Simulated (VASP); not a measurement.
# BaTiO3 (Pm-3m) in VASP: further runs

Runs on BaTiO3. Level: LDA. Tasks: single point.

Everything below comes from runs of VASP 6.6.1. Logs are shortened: lines on timing, memory, paths and dates and some standing lists are left out, and cuts for length are marked.

**1. The structure**

The structure is cubic, space group Pm-3m (No. 221). Conventional cell: a = 4.006 Å, b = 4.006 Å, c = 4.006 Å, α = 90.00°, β = 90.00°, γ = 90.00°. Around Ba (site symmetry m-3m) lie 12 O at 2.83 Å. Ti (site symmetry m-3m) is surrounded by 6 O at 2.00 Å. Around O (site symmetry 4/mmm) lie 2 Ti at 2.00 Å.

**2. Single point, LDA**

The input, INCAR:

```
PREC = Accurate
ENCUT = 460
EDIFF = 1E-7
ISMEAR = 0
SIGMA = 0.05
LREAL = False
LASPH = True
NELM = 100
ALGO = Normal
ISIF = 2
LWAVE = False
LCHARG = False
GGA = CA
ADDGRID = False
```

The input, KPOINTS:

```
Automatic mesh
0
Gamma
  2 2 2
```

The input, POSCAR:

```
BaTiO3
1.0
    4.0060000000      0.0000000000      0.0000000000
    0.0000000000      4.0060000000      0.0000000000
    0.0000000000      0.0000000000      4.0060000000
Ba Ti O
1 1 3
Direct
    0.5000000000      0.5000000000      0.5000000000
    0.0000000000      0.0000000000      0.0000000000
    0.0000000000      0.0000000000      0.5000000000
    0.0000000000      0.5000000000      0.0000000000
    0.5000000000      0.0000000000      0.0000000000
```

Potentials or basis: VASP PAW LDA potentials, release 64 (Ba_sv, Ti_sv, O).

Launch:

```
$ cat potpaw_LDA.64/Ba_sv/POTCAR potpaw_LDA.64/Ti_sv/POTCAR potpaw_LDA.64/O/POTCAR > POTCAR
$ mpirun -np 1 vasp_std > vasp.out
```

OUTCAR:

```text
PREC = Accurate
   ENCUT = 460
   EDIFF = 1E-7
   ISMEAR = 0
   LREAL = False
   LASPH = True
   NELM = 100
   ISIF = 2
   GGA = CA

 Found      4 irreducible k-points:

 Following reciprocal coordinates:
            Coordinates               Weight
  0.000000  0.000000  0.000000      1.000000
  0.500000  0.000000  0.000000      3.000000
  0.500000  0.500000  0.000000      3.000000
  0.500000  0.500000  0.500000      1.000000
   k-points           NKPTS =      4   k-points in BZ     NKDIM =      4   number of bands    NBANDS=     24
   number of dos      NEDOS =    301   number of ions     NIONS =      5
   total plane-waves  NPLWV =  21952
   dimension x,y,z NGX =    28 NGY =   28 NGZ =   28
   dimension x,y,z NGXF=    56 NGYF=   56 NGZF=   56
   ions per type =               1   1   3
   NGX,Y,Z   is equivalent  to a cutoff of  11.62, 11.62, 11.62 a.u.
   NGXF,Y,Z  is equivalent  to a cutoff of  23.24, 23.24, 23.24 a.u.
 SYSTEM =  unknown system
   PREC   = accura    normal or accurate (medium, high low for compatibility)
   ISTART =      0    job   : 0-new  1-cont  2-samecut
   ICHARG =      2    charge: 1-file 2-atom 10-const
   ISPIN  =      1    spin polarized calculation?
   LNONCOLLINEAR =      F non collinear calculations
   LSORBIT =      F    spin-orbit coupling
   LASPH  =      T    aspherical Exc in radial PAW
   ENCUT  =  460.0 eV  33.81 Ry    5.81 a.u.   7.01  7.01  7.01*2*pi/ulx,y,z
   NELM   =    100;   NELMIN=  2; NELMDL= -5     # of ELM steps
   EDIFF  = 0.1E-06   stopping-criterion for ELM
   LREAL  =      F    real-space projection
   EDIFFG = 0.1E-05   stopping-criterion for IOM
   NSW    =      0    number of steps for IOM
   IBRION =     -1    ionic relax: 0-MD 1-quasi-New 2-CG
   NFREE  =      0    steps in history (QN), initial steepest desc. (CG)
   ISIF   =      2    stress and relaxation
   ISYM   =      2    0-nonsym 1-usesym 2-fastsym
   POTIM  = 0.5000    time-step for ionic-motion
   TEBEG  =    0.0;   TEEND  =   0.0 temperature during run
   PSTRESS=    0.0 pullay stress
   NELECT =      40.0000    total number of electrons
   NUPDOWN=      -1.0000    fix difference up-down
   EMIN   =  10.00;   EMAX   =-10.00  energy-range for DOS
   EFERMI =   0.00;   METHOD = LEGACY
   ISMEAR =     0;   SIGMA  =   0.05  broadening in eV -4-tet -1-fermi 0-gaus
   EFERMI_NEDOS =   21; number of points for ismear=-14 and -15
   IALGO  =     38    algorithm
   IMIX   =      4    mixing-type and parameters
     AMIX     =   0.40;   BMIX     =  1.00
     AMIX_MAG =   1.60;   BMIX_MAG =  1.00
  volume/ion in A,a.u.               =      12.86        86.77
  Fermi-wavevector in a.u.,A,eV,Ry     =   1.397603  2.641087 26.576187  1.953295
  Thomas-Fermi vector in A             =   2.520843
   LORBIT       =      0    0 simple, 1 ext, 2 COOP (PROOUT), +10 PAW based schemes
   GGA     = CA    functional components
   LHFCALC =     F    Hartree Fock is set to
   AEXX    =    0.0000 exact exchange contribution
   IVDW    =     0    specifies the selected vdW correction
   LEPSILON=     F    determine dielectric tensor
   LRPA    =     F    only Hartree local field effects (RPA)
 non-spin polarized calculation
 Gauss-broadening in eV      SIGMA  =   0.05
  energy-cutoff  :      460.00
  volume of cell :       64.29
 maximum number of plane-waves:      1472
   NGX = 15   NGY = 15   NGZ = 15

 number of electron      40.0000034 magnetization

 Free energy of the ion-electron system (eV)
  ---------------------------------------------------
  ext. energy  EPLUGINS =         0.00000000
  ---------------------------------------------------
  free energy    TOTEN  =       -43.31039010 eV

  energy without entropy =      -43.31039010  energy(sigma->0) =      -43.31039010

 E-fermi :   3.9142     XC(G=0): -11.7236

 val. band max:        3.6256748405   @ k =   0.5000   0.5000   0.5000
 cond. band min:       4.8927069393   @ k =   0.0000   0.0000   0.0000
 fundamental gap:      1.2670320988
 Fermi energy:         3.9142486970

 k-point     1 :       0.0000    0.0000    0.0000
  band No.  band energies     occupation
      1     -52.7811      2.00000
      2     -29.3751      2.00000
      3     -29.3751      2.00000
      4     -29.3751      2.00000
      5     -21.1303      2.00000
      6     -12.9671      2.00000
[... 16 lines left out ...]
     23       4.8927      0.00000
     24       7.1138      0.00000

 k-point     2 :       0.5000    0.0000    0.0000
  band No.  band energies     occupation
      1     -52.7801      2.00000
      2     -29.4245      2.00000
      3     -29.3731      2.00000
      4     -29.3731      2.00000
      5     -21.0094      2.00000
      6     -13.2204      2.00000
[... 16 lines left out ...]
     23       6.7273      0.00000
     24       7.1227      0.00000

 k-point     3 :       0.5000    0.5000    0.0000
  band No.  band energies     occupation
      1     -52.7791      2.00000
      2     -29.4212      2.00000
      3     -29.4212      2.00000
      4     -29.3712      2.00000
      5     -20.9309      2.00000
      6     -12.5900      2.00000
[... 16 lines left out ...]
     23       7.1022      0.00000
     24       8.0057      0.00000

 k-point     4 :       0.5000    0.5000    0.5000
  band No.  band energies     occupation
      1     -52.7782      2.00000
      2     -29.4187      2.00000
      3     -29.4187      2.00000
      4     -29.4187      2.00000
      5     -20.8620      2.00000
      6     -12.0144      2.00000
[... 16 lines left out ...]
     23       7.3886      0.00000
     24      10.1729      0.00000

------------------------ aborting loop because EDIFF is reached ----------------------------------------

  FORCE on cell =-STRESS in cart. coord.  units (eV):
  Direction    XX          YY          ZZ          XY          YZ          ZX
  --------------------------------------------------------------------------------------
  -------------------------------------------------------------------------------------
  Total       -2.1954459     -2.1954459     -2.1954459      0.0000000      0.0000000     -0.0000000
  in kB      -54.7142546    -54.7142546    -54.7142546      0.0000000      0.0000000     -0.0000000
  external PRESSURE =     -54.7142546 kB  Pullay stress =       0.0000000 kB

 VOLUME and BASIS-vectors are now :
 -----------------------------------------------------------------------------
  energy-cutoff  :      460.00
  volume of cell :       64.29
      direct lattice vectors                 reciprocal lattice vectors
     4.006000000  0.000000000  0.000000000     0.249625562  0.000000000  0.000000000
     0.000000000  4.006000000  0.000000000     0.000000000  0.249625562  0.000000000
     0.000000000  0.000000000  4.006000000     0.000000000  0.000000000  0.249625562

 POSITION                                       TOTAL-FORCE (eV/Angst)
 -----------------------------------------------------------------------------------
      2.00300      2.00300      2.00300         0.000000      0.000000      0.000000
      0.00000      0.00000      0.00000         0.000000      0.000000      0.000000
      0.00000      0.00000      2.00300         0.000000      0.000000      0.000000
      0.00000      2.00300      0.00000         0.000000      0.000000      0.000000
      2.00300      0.00000      0.00000         0.000000      0.000000      0.000000
 -----------------------------------------------------------------------------------
    total drift:                                0.000000      0.000000     -0.000000

  FREE ENERGIE OF THE ION-ELECTRON SYSTEM (eV)
  ---------------------------------------------------
  free  energy   TOTEN  =       -43.3103901028 eV

  energy  without entropy=      -43.3103901028  energy(sigma->0) =      -43.31039010
```

It took 7.2 s on 1 thread of AMD EPYC 7R13 (Zen 3), shared host; peak memory 0.11 GiB.

These settings aren't checked as converged: the numbers below hold their error.

What came out:

```
Free energy            : -43.3104 eV
Pressure               : -5.5 GPa
Band gap on the k mesh : 1.27 eV, indirect (least direct gap 1.41 eV)
```

Caveat: the k mesh is coarse (spacing up to 0.78 Å⁻¹), so the values aren't converged; the cutoff is under 1.25 times the usual one of these potentials, so pressure, stress and relaxed cells hold a basis-set (Pulay) error; spin-orbit coupling is left out, which moves the levels of the heavy elements.

**3. Single point, LDA**

INCAR is that of step 2.

KPOINTS is that of step 2.

The input, POSCAR:

```
BaTiO3
1.0
    4.0060000000      0.0000000000      0.0000000000
    0.0000000000      4.0060000000      0.0000000000
    0.0000000000      0.0000000000      4.0060000000
Ba Ti O
1 1 3
Direct
    0.4701120000      0.5031600000      0.5056990000
   -0.0202070000      0.0016430000     -0.0204470000
   -0.0270160000     -0.0188640000      0.5097340000
   -0.0003670000      0.4971430000     -0.0056670000
    0.4958670000     -0.0087980000      0.0064420000
```

Potentials or basis: VASP PAW LDA potentials, release 64 (Ba_sv, Ti_sv, O).

Launch:

```
$ cat potpaw_LDA.64/Ba_sv/POTCAR potpaw_LDA.64/Ti_sv/POTCAR potpaw_LDA.64/O/POTCAR > POTCAR
$ mpirun -np 1 vasp_std > vasp.out
```

It took 12 s on 1 thread of AMD EPYC 7R13 (Zen 3), shared host; peak memory 0.12 GiB.

These settings aren't checked as converged: the numbers below hold their error.

What came out:

```
Free energy            : -43.4589 eV
Pressure               : -4.6 GPa
Largest force          : 2.187 eV/Å
Band gap on the k mesh : 1.59 eV, indirect (least direct gap 1.88 eV)
```

Caveat: the k mesh is coarse (spacing up to 0.78 Å⁻¹), so the values aren't converged; the cutoff is under 1.25 times the usual one of these potentials, so pressure, stress and relaxed cells hold a basis-set (Pulay) error; spin-orbit coupling is left out, which moves the levels of the heavy elements.

**4. Single point, LDA**

Edit INCAR of step 3 so:

```diff
@@ -1,3 +1,3 @@
 PREC = Accurate
-ENCUT = 460
+ENCUT = 220
 EDIFF = 1E-7
```

The input, KPOINTS:

```
Automatic mesh
0
Gamma
  3 3 3
```

The input, POSCAR:

```
BaTiO3
1.0
    4.0060000000      0.0000000000      0.0000000000
    0.0000000000      4.0060000000      0.0000000000
    0.0000000000      0.0000000000      4.0060000000
Ba Ti O
1 1 3
Direct
    0.5000000000      0.5000000000      0.5000000000
    0.0000000000      0.0000000000      0.0000000000
    0.0000000000      0.0000000000      0.5000000000
    0.0000000000      0.5000000000      0.0000000000
    0.5000000000      0.0000000000      0.0000000000
```

Launch:

```
$ cat potpaw_LDA.64/Ba_sv/POTCAR potpaw_LDA.64/Ti_sv/POTCAR potpaw_LDA.64/O/POTCAR > POTCAR
$ mpirun -np 1 vasp_std > vasp.out
```

It took 3.9 s on 1 thread of AMD EPYC 7R13 (Zen 3), shared host; peak memory 0.08 GiB.

The run converged, but a check on its numbers failed (symmetry, net force, bounds or a known fault of this set-up), so they aren't taken as properties of the crystal.

Caveat: the k mesh is coarse (spacing up to 0.52 Å⁻¹), so the values aren't converged; the cutoff lies under the usual one of these potentials, so the numbers hold a large basis-set error; the pressure on the cell as given is tens of GPa; spin-orbit coupling is left out, which moves the levels of the heavy elements; an odd mesh through Γ misses points on the zone boundary, where band edges often lie.

**5. For comparison**

An earlier run on the cell as given: functional PBEsol; potentials or basis VASP PAW PBE potentials, release 64 (Ba_sv, Ti_sv, O); cutoff 520 eV; k mesh 7 × 7 × 7; occupations fermi-dirac, width 0.05 eV; no spin polarisation.

- Pressure: -2.8 GPa
- Band gap on the k mesh: 1.76 eV, indirect (least direct gap 1.84 eV)
